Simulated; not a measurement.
**CdNi3N (database structure): how the settings move a single-point run**

Question: which choices in the input matter for CdNi3N (database structure)?

Method: reference: DFT PBE, plane waves, PAW, scalar-relativistic, no spin polarisation.

## 1. Starting point

It takes space group Pm-3m (No. 221, cubic). The conventional cell has a = 3.866 Å, b = 3.866 Å, c = 3.866 Å, α = 90.00°, β = 90.00°, γ = 90.00°. Around Cd (site symmetry m-3m) lie 12 Ni at 2.73 Å. Around Ni (site symmetry 4/mmm) lie 2 N at 1.93 Å. N (site symmetry m-3m) is surrounded by 6 Ni at 1.93 Å.

As a file:

```
Cd Ni N
1.0
     3.86620    0.00000    0.00000
     0.00000    3.86620    0.00000
     0.00000    0.00000    3.86620
Cd Ni N
1 3 1
Direct
  0.00000 0.00000 0.00000
  0.00000 0.50000 0.50000
  0.50000 0.00000 0.50000
  0.50000 0.50000 0.00000
  0.50000 0.50000 0.50000
```

## 2. Reference

File input.yaml:

```yaml
crystal:
  lattice:
    - [3.866203, 0.0, 0.0]
    - [0.0, 3.866203, 0.0]
    - [0.0, 0.0, 3.866203]
  atoms:
    - { symbol: Cd, position: [0.0, 0.0, 0.0] }
    - { symbol: Ni, position: [0.0, 0.5, 0.5] }
    - { symbol: Ni, position: [0.5, 0.0, 0.5] }
    - { symbol: Ni, position: [0.5, 0.5, 0.0] }
    - { symbol: "N", position: [0.5, 0.5, 0.5] }
  symmetry: { tolerance: 0.0003 }
kpoints:
  mp_grid: { grid: [5, 5, 5], shift: [0, 0, 0] }
magnetization:
  spin_polarized: false
scf:
  occupations: { method: fermi_dirac }
hamiltonian:
  pseudopotentials: { kind: paw }
  xc: pbe
basis:
  ecutwfc: 420
output:
  forces: true
  stress: true
  eigenvalues: true
```

The run is started by

```
dft run input.yaml --threads 1 --pin off --max-ram 2560MiB --backend cpu --events-out ev --progress --plain --runs-dir out
```

Log, shortened:

```text
Warning: RAYON_NUM_THREADS=1 ignored (pool sized by the plan → 1); use --threads N
[...]
Pseudopotentials: kind: paw
Pseudopotential: Cd, paw, valence charge 20, recommended cutoff 420 eV (normal), Cd.paw
Pseudopotential: Ni, paw, valence charge 18, recommended cutoff 420 eV (normal), Ni.paw
Pseudopotential: N, paw, valence charge 5, recommended cutoff 420 eV (normal), N.paw
Functional definition: PBE
[...]
Crystal: 5 atoms, lattice volume = 57.790 Å³
Basis set: ecut = 420 eV, 1141 PW (Γ), exchange–correlation on 54×54×54 points (8 copies of the dense FFT grid, shifted against one another)
Bands: 48, of which v1, the nominal top of the filled ones, is band 40 counted from 1 (39 counted from 0)
Symmetry: 48 space group operations
Space group: Pm-3m (ITA 221), of the structure as read, at distance tolerance 1.2e-3 Å
k-points: 10 of 125
[...]
SCF iter   1: F=—  HF=-26157.958244 eV  |F-HF|=—  |Δ(HF+E_count)|=         —  Δρ=3.26e-3  dr2=4.56e-3  ethr=1.77e-3  ⟨swp⟩=6.0  Hψ=1543  notcnv=0  defer=4
[...]
SCF iter   7: F=-26157.957996 eV  HF=-26157.957996 eV  |F-HF|=8.04e-9  |Δ(HF+E_count)|=   2.57e-8  Δρ=6.46e-6  dr2=1.54e-8  ethr=1.27e-10  ⟨swp⟩=8.1  Hψ=1995  notcnv=0
[...]
SCF converged after 7 iterations
Free energy (F): -26157.957996 eV
[...]
E sigma→0 (E₀):  -26157.902279 eV
Entropy (-TS):   -0.111435 eV (-22.287 meV/atom)
Fermi energy:    17.128569 eV
[...]
--- Forces (eV/Å), atoms counted from 1 ---
  atom   1  Cd     0.00000000    -0.00000000    -0.00000000
  atom   2  Ni     0.00000000    -0.00000000     0.00000000
  atom   3  Ni     0.00000000    -0.00000000    -0.00000000
  atom   4  Ni     0.00000000    -0.00000000     0.00000000
  atom   5  N      0.00000000     0.00000000    -0.00000000
[...]
--- Stress (GPa, compression-positive) ---
       -1.177714      -0.000000       0.000000
       -0.000000      -1.177714       0.000000
        0.000000       0.000000      -1.177714
  P = ⅓ Tr σ = -1.1777 GPa (-11.777 kbar)
--- Band table (eV; the first three rows and the last of 10) ---
[...]
```

It took 1.8 s on 1 thread of Arm Neoverse V2, shared host; peak memory 0.32 GiB.

## 3. Changed: pseudopotentials.kind nc

input.yaml, as its differences from that of step 2:

```diff
@@ -19,3 +19,3 @@
 hamiltonian:
-  pseudopotentials: { kind: paw }
+  pseudopotentials: { kind: nc }
   xc: pbe
@@ -27 +27,5 @@
   eigenvalues: true
+  write_density: true
+  write_potential: true
+  elf: true
+  volumetric_format: npy
```

The run is started by

```
dft run input.yaml --threads 1 --pin off --max-ram 2560MiB --backend cpu --events-out ev --progress --plain --runs-dir out
```

Log, shortened:

```text
Warning: basis.ecutwfc = 420 eV is below the records' recommended 1400 eV, and the density's cutoff is lower with it unless basis.ecutrho_ratio is high enough to keep the records' density cutoff: compare with a run at a higher cutoff
Warning: RAYON_NUM_THREADS=1 ignored (pool sized by the plan → 1); use --threads N
[...]
Pseudopotentials: kind: nc
Pseudopotential: Cd, nc, valence charge 20, recommended cutoff 1071 eV (normal), Cd.nc.paw
Pseudopotential: Ni, nc, valence charge 18, recommended cutoff 1400 eV (normal), Ni.nc.paw
Pseudopotential: N, nc, valence charge 5, recommended cutoff 1240 eV (normal), N.nc.paw
[... 1 set-up line as earlier in the session ...]
[...]
Crystal: 5 atoms, lattice volume = 57.790 Å³
Basis set: ecut = 420 eV, 1141 PW (Γ), exchange–correlation on 54×54×54 points (8 copies of the dense FFT grid, shifted against one another)
Bands: 48, of which v1, the nominal top of the filled ones, is band 40 counted from 1 (39 counted from 0)
[... 2 set-up lines as earlier in the session ...]
k-points: 10 of 125
[...]
SCF iter   1: F=—  HF=-18523.043705 eV  |F-HF|=—  |Δ(HF+E_count)|=         —  Δρ=1.55e0  dr2=8.52e2  ethr=3.10e-3  ⟨swp⟩=7.6  Hψ=2127  notcnv=0
[...]
SCF iter  11: F=-18224.922150 eV  HF=-18224.922150 eV  |F-HF|=1.46e-11  |Δ(HF+E_count)|=   7.52e-9  Δρ=2.95e-6  dr2=2.58e-9  ethr=1.27e-10  ⟨swp⟩=14.9  Hψ=3777  notcnv=0
[...]
SCF converged after 11 iterations
Free energy (F): -18224.922150 eV
[...]
E sigma→0 (E₀):  -18224.815234 eV
Entropy (-TS):   -0.213832 eV (-42.766 meV/atom)
Fermi energy:    20.292142 eV
[...]
--- Forces (eV/Å), atoms counted from 1 ---
  atom   1  Cd     0.00000000    -0.00000000    -0.00000000
  atom   2  Ni     0.00000000     0.00000000     0.00000000
  atom   3  Ni     0.00000000    -0.00000000     0.00000000
  atom   4  Ni     0.00000000    -0.00000000    -0.00000000
  atom   5  N      0.00000000    -0.00000000    -0.00000000
[...]
--- Stress (GPa, compression-positive) ---
       39.532305       0.000000       0.000000
        0.000000      39.532305       0.000000
        0.000000       0.000000      39.532305
  P = ⅓ Tr σ = 39.5323 GPa (395.323 kbar)
--- Band table (eV; the first three rows and the last of 10) ---
[...]
```

Run time: 2.6 s. Hardware: 1 thread of Arm Neoverse V2, shared host; peak memory 0.23 GiB.

After a change of potentials the difference of the totals has no physical meaning; the pressure goes from -1.2 to 39.5 GPa. The cutoff is far under what these potentials recommend, so these values carry a basis error that can be large.

## 4. Changed: mp_grid.grid [8, 8, 8], xc pbesol

input.yaml, as its differences from that of step 2:

```diff
@@ -13,3 +13,3 @@
 kpoints:
-  mp_grid: { grid: [5, 5, 5], shift: [0, 0, 0] }
+  mp_grid: { grid: [8, 8, 8], shift: [0, 0, 0] }
 magnetization:
@@ -20,3 +20,3 @@
   pseudopotentials: { kind: paw }
-  xc: pbe
+  xc: pbesol
 basis:
```

The run is started by

```
dft run input.yaml --threads 1 --pin off --max-ram 2560MiB --backend cpu --events-out ev --progress --plain --runs-dir out
```

Log, shortened:

```text
Warning: RAYON_NUM_THREADS=1 ignored (pool sized by the plan → 1); use --threads N
[...]
[... 4 set-up lines as earlier in the session ...]
Functional definition: PBEsol
[...]
Crystal: 5 atoms, lattice volume = 57.790 Å³
Basis set: ecut = 420 eV, 1141 PW (Γ), exchange–correlation on 54×54×54 points (8 copies of the dense FFT grid, shifted against one another)
Bands: 48, of which v1, the nominal top of the filled ones, is band 40 counted from 1 (39 counted from 0)
[... 2 set-up lines as earlier in the session ...]
k-points: 35 of 512
[...]
SCF iter   1: F=—  HF=-25978.188856 eV  |F-HF|=—  |Δ(HF+E_count)|=         —  Δρ=1.95e-2  dr2=1.58e-1  ethr=1.77e-3  ⟨swp⟩=6.1  Hψ=5420  notcnv=0  defer=16
[...]
SCF iter   8: F=-25978.153541 eV  HF=-25978.153541 eV  |F-HF|=3.08e-9  |Δ(HF+E_count)|=   1.10e-7  Δρ=5.83e-6  dr2=1.22e-8  ethr=1.27e-10  ⟨swp⟩=7.8  Hψ=7571  notcnv=0
[...]
SCF converged after 8 iterations
Free energy (F): -25978.153541 eV
[...]
E sigma→0 (E₀):  -25978.096300 eV
Entropy (-TS):   -0.114481 eV (-22.896 meV/atom)
Fermi energy:    16.955117 eV
[...]
--- Forces (eV/Å), atoms counted from 1 ---
  atom   1  Cd     0.00000000    -0.00000000     0.00000000
  atom   2  Ni     0.00000000     0.00000000    -0.00000000
  atom   3  Ni     0.00000000    -0.00000000    -0.00000000
  atom   4  Ni     0.00000000    -0.00000000     0.00000000
  atom   5  N      0.00000000     0.00000000     0.00000000
[...]
--- Stress (GPa, compression-positive) ---
       -9.799934       0.000000       0.000000
        0.000000      -9.799934       0.000000
        0.000000       0.000000      -9.799934
  P = ⅓ Tr σ = -9.7999 GPa (-97.999 kbar)
--- Band table (eV; the first three rows and the last of 35) ---
[...]
```

Wall time 5.8 s (1 thread of Arm Neoverse V2, shared host); peak memory 0.37 GiB.

Total energies don't compare across a change of functional; the pressure goes from -1.2 to -9.8 GPa. The k-point mesh changed too. Cost: 8 SCF cycles against 7, 5.8 s against 1.8 s.

## 5. Variant: preconditioner kerker_dos

input.yaml, as its differences from that of step 2:

```diff
@@ -18,2 +18,3 @@
   occupations: { method: fermi_dirac }
+  mixing: { preconditioner: kerker_dos }
 hamiltonian:
@@ -27 +28,5 @@
   eigenvalues: true
+  write_density: true
+  write_potential: true
+  elf: true
+  volumetric_format: npy
```

The run is started by

```
dft run input.yaml --threads 1 --pin off --max-ram 2560MiB --backend cpu --events-out ev --progress --plain --runs-dir out
```

Log, shortened:

```text
Warning: RAYON_NUM_THREADS=1 ignored (pool sized by the plan → 1); use --threads N
[...]
[... 5 set-up lines as earlier in the session ...]
[...]
Crystal: 5 atoms, lattice volume = 57.790 Å³
Basis set: ecut = 420 eV, 1141 PW (Γ), exchange–correlation on 54×54×54 points (8 copies of the dense FFT grid, shifted against one another)
Bands: 48, of which v1, the nominal top of the filled ones, is band 40 counted from 1 (39 counted from 0)
[... 2 set-up lines as earlier in the session ...]
k-points: 10 of 125
[...]
SCF iter   1: F=—  HF=-26157.958244 eV  |F-HF|=—  |Δ(HF+E_count)|=         —  Δρ=3.26e-3  dr2=4.56e-3  ethr=1.77e-3  ⟨swp⟩=6.0  Hψ=1543  notcnv=0  defer=4
[...]
SCF iter   8: F=-26157.957996 eV  HF=-26157.957996 eV  |F-HF|=2.76e-8  |Δ(HF+E_count)|=   1.22e-8  Δρ=8.57e-6  dr2=3.32e-8  ethr=1.27e-10  ⟨swp⟩=11.4  Hψ=3169  notcnv=0
[...]
SCF converged after 8 iterations
Free energy (F): -26157.957996 eV
[...]
E sigma→0 (E₀):  -26157.902278 eV
Entropy (-TS):   -0.111437 eV (-22.287 meV/atom)
Fermi energy:    17.128658 eV
[...]
--- Forces (eV/Å), atoms counted from 1 ---
  atom   1  Cd     0.00000000     0.00000000     0.00000000
  atom   2  Ni     0.00000000     0.00000000     0.00000000
  atom   3  Ni    -0.00000000    -0.00000000     0.00000000
  atom   4  Ni    -0.00000000     0.00000000    -0.00000000
  atom   5  N     -0.00000000    -0.00000000     0.00000000
[...]
--- Stress (GPa, compression-positive) ---
       -1.178518      -0.000000       0.000000
       -0.000000      -1.178518       0.000000
        0.000000       0.000000      -1.178518
  P = ⅓ Tr σ = -1.1785 GPa (-11.785 kbar)
--- Band table (eV; the first three rows and the last of 10) ---
[...]
```

Run time: 2.6 s. Hardware: 1 thread of Arm Neoverse V2, shared host; peak memory 0.32 GiB.

With the changed mixing the energy agrees within 0.5 meV/atom.

## 6. A further run, with the input changed

input.yaml, as its differences from that of step 2:

```diff
@@ -18,2 +18,3 @@
   occupations: { method: fermi_dirac }
+  max_iter: 1
 hamiltonian:
```

The run is started by

```
dft run input.yaml --threads 1 --pin off --max-ram 2560MiB --backend cpu --events-out ev --progress --plain --runs-dir out
```

Log:

```text
Warning: RAYON_NUM_THREADS=1 ignored (pool sized by the plan → 1); use --threads N
Engine: dft, aarch64-unknown-linux-gnu
[... 5 set-up lines as earlier in the session ...]
  parameter kappa = 0.804
  parameter beta = 0.06672455060314922
  exchange = pbe_x(kappa = kappa, mu = beta*pi^2/3)
  correlation = pbe_c(beta = beta)
Crystal: 5 atoms, lattice volume = 57.790 Å³
Basis set: ecut = 420 eV, 1141 PW (Γ), exchange–correlation on 54×54×54 points (8 copies of the dense FFT grid, shifted against one another)
Bands: 48, of which v1, the nominal top of the filled ones, is band 40 counted from 1 (39 counted from 0)
[... 2 set-up lines as earlier in the session ...]
k-points: 10 of 125
Non-local potential: Cd, projectors of the file, l = 0: 3, l = 1: 2, l = 2: 2, l = 3: 1
Non-local potential: Ni, projectors of the file, l = 0: 3, l = 1: 2, l = 2: 3, l = 3: 1
Non-local potential: N, projectors of the file, l = 0: 2, l = 1: 2, l = 2: 1
PAW form: soft (Blöchl's): semilocal exchange-correlation on the pseudo side does not see the compensation charge
PAW one-centre angular grid: Cd, 590 points (default); XC on 64 Gauss nodes
PAW one-centre angular grid: Ni, 590 points (default); XC on 64 Gauss nodes
PAW one-centre angular grid: N, 110 points (default); XC on 64 Gauss nodes
Initial density: superposition of atomic densities (neutral atoms: chi_scale 0, normalization atom), corrected by the library's trained network
Initial wavefunctions: pseudopotential atomic-orbital guess
Functional: x = pbe(κ = 0.804, μ = 0.2195149727645171), c = pbe(β = 0.06672455060314922)
SCF iter   1: F=—  HF=-26157.958605 eV  |F-HF|=—  |Δ(HF+E_count)|=         —  Δρ=3.22e-3  dr2=4.44e-3  ethr=1.77e-3  ⟨swp⟩=5.9  Hψ=4205  notcnv=0
preconditioner: auto → Kerker (q_TF=auto, 2.874 Å⁻¹)  [metal: Δε(μ)=0.143 eV  Ē_g=9.852 eV  σ=0.100 eV  W_gap=0.31  n_scr=26 (ndim 8)  ℏωp=33.5 eV  f_vac=0.000  D(μ)=3.09/eV (n_scr^D=26)]
Error: did not converge after 1 iterations: dr2 = 4.44e-3 (threshold 1.00e-7), under the density mixer `msr1`, which `scf.mixing.algorithm: auto` chose by the deck's other keys (type `scf.mixing.algorithm: msr1` to keep it); raise `scf.max_iter`, which need not help a stalled SCF, or adjust the mixing (`scf.mixing`) or, under a smearing, its width (`scf.occupations.width`, in either direction: another width is another result); this SCF holds its density and magnetisation to the symmetry operations that it keeps, and cannot end on a state that breaks one of them: if the state sought breaks one, re-run with `crystal.symmetry.detect: false`, without `crystal.symmetry.time_reversal: true`, on a non-collinear deck whose state breaks time reversal, with `crystal.symmetry.time_reversal: false` beside it (there exact exchange or a DFT+U term alone can polarise the run; a magnetic state wants starting moments), where the deck allows it (that run may end on another state, and need not converge either); this run sums exchange and correlation on more points than the dense box has (`basis.xc_grid`), where a deck that converges on the dense box may not converge: try another level (where the key is left out runs that use forces, runs that use the stress, dielectric runs by a finite field, finite-displacement phonons, runs of phonons.displacement_patterns under a GGA or a meta-GGA, phonons by method: dfpt, dielectric runs by the response, runs on support functions, runs on PAW files under a meta-GGA or a hybrid on one, runs at kind: all_electron or under a hybrid on a GGA, runs under a text's formulas of a gradient, and runs on PAW files that evaluate rPW86 or Becke's exchange or LYP's correlation can take a finer level, which can go by the root key accuracy; a number is taken as typed), or, where it is served, `1`, the dense box, on which forces and the stress change with where the atoms sit on the grid; a lower level also moves a field's Born charges, by the response (dielectric, § Limitations, in the input reference) or by a finite field; under a meta-GGA, try another mixer (`scf.mixing.algorithm: anderson` or `broyden`); mind that the stability of the state on which such a run converges can go unchecked at the default of `scf.lower_state_search`; see `basis.xc_grid`, Limitations — the other mixer that `auto` picks from is left to try (`scf.mixing.algorithm: broyden`); it can need more iterations, either can converge an SCF that the other leaves open, and the two can end on different states; the input reference at `scf.mixing.algorithm` says more, and from which start to try it
```

Wall time 1.1 s (1 thread of Arm Neoverse V2, shared host); peak memory 0.28 GiB.

Residual by cycle in both runs. The quantity is the density residual dr2, in eV.

| cycle | this run | the reference |
| --- | --- | --- |
| 1 | 0.00444 | 0.00456 |
| 2 | - | 0.00159 |
| 3 | - | 1.1e-4 |
| 4 | - | 2.8e-5 |
| 5 | - | 2.7e-6 |
| 6 | - | 2.2e-7 |
| 7 | - | 1.5e-8 |

## 7. Diagnosis

No self-consistency after 1 cycle. The density residual dr2 stood at 0.00444 eV (threshold 1.0e-7). Nothing that it prints is a result.

In the input, scf.max_iter is 1. The run was allowed too few self-consistency cycles to reach its threshold.

Remedy: delete scf.max_iter (the default then holds).

## 8. All runs together

| run | ending | energy change | pressure (GPa) | gap (eV) | force (eV/Å) | cycles | time |
| --- | --- | --- | --- | --- | --- | --- | --- |
| reference | converged | 0 | -1.2 | 0.00 | 0.00 | 7 | 1.8 s |
| 1: pseudopotentials.kind nc | converged | not comparable | 39.5 | 0.00 | 0.00 | 11 | 2.6 s |
| 2: mp_grid.grid [8, 8, 8], xc pbesol | converged | not comparable | -9.8 | 0.00 | 0.00 | 8 | 5.8 s |
| 3: preconditioner kerker_dos | converged | 0.0 meV/atom | -1.2 | 0.00 | 0.00 | 8 | 2.6 s |
| 4: max_iter 1 | not converged | - | - | - | - | 1 | 1.1 s |

Times don't compare one to one where runs were asked for different outputs or read a saved state (see the inputs); cycles may leave out searches for a lower state.

Residual by cycle in the longest SCF loop of each run; runs are numbered as in the table. The quantity is the density residual dr2, in eV.

| cycle | reference | run 1 | run 2 | run 3 | run 4 |
| --- | --- | --- | --- | --- | --- |
| 1 | 0.00456 | 852 | 0.158 | 0.00456 | 0.00444 |
| 2 | 0.00159 | 59.4 | 0.0231 | 8.7e-4 | - |
| 3 | 1.1e-4 | 5.3 | 0.00333 | 8.2e-4 | - |
| 4 | 2.8e-5 | 0.164 | 2.0e-4 | 7.4e-5 | - |
| 5 | 2.7e-6 | 0.0294 | 1.9e-5 | 1.1e-5 | - |
| 6 | 2.2e-7 | 0.00248 | 1.8e-6 | 3.2e-6 | - |
| 7 | 1.5e-8 | 3.5e-4 | 5.2e-7 | 1.0e-7 | - |
| 8 | - | 1.0e-5 | 1.2e-8 | 3.3e-8 | - |
| 9 | - | 1.7e-6 | - | - | - |
| 10 | - | 3.0e-7 | - | - | - |
| 11 | - | 2.6e-9 | - | - | - |

What this shows: «preconditioner kerker_dos» leaves the energy as it was. Run 1 ran under the cutoff that the potentials recommend, as the log warns, so basis error is mixed into its values, and swamps them where the cutoff is far short. The reference has no spin polarisation; with Ni present, a magnetic state may lie lower. 1 of the 4 altered inputs did not end normally.

Caveats on the reference run: its mesh is coarse for a cell with so small a gap or none.
